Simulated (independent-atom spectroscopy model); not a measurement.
Li₂GeO₃: electron-excited X-ray lines

Material: Li₂GeO₃, density 3.493 g/cm³ (from a cell in the Crystallography Open Database). Line intensities are computed for a thin foil, without absorption or detector efficiency. Only a fixed set of main lines is modelled (Kα, Kβ; from Sc Lℓ, Lη, Lα, Lβ1-4,6,15, Lγ1-3; from Gd Mα and Mβ, which are rough), and Siegbahn partners within 80 eV are merged at their weighted mean. Lines under 0.5 % are left out.

Conditions: 80 keV beam, spectrum up to 20 keV.

Peaks as energy (keV) (assignment, relative intensity): 0.525 (O Kα1,2, 100.0), 1.037 (Ge Lℓ, 3.1), 1.068 (Ge Lη, 1.2), 1.188 (Ge Lα1,2, 63.3), 1.219 (Ge Lβ1, 26.7), 1.291 (Ge Lβ3,4, 3.5), 9.876 (Ge Kα1,2, 41.9), 10.980 (Ge Kβ1,3, 6.0).

Q: How do the shares of the listed intensity compare with the atomic fractions?

A: Ge: 59.3 % of the intensity, 16.7 % of the atoms; O: 40.7 % of the intensity, 50.0 % of the atoms. Ionisation cross sections and fluorescence yields differ from line to line. No peak is listed for Li (not excited, outside the range or under the cut).
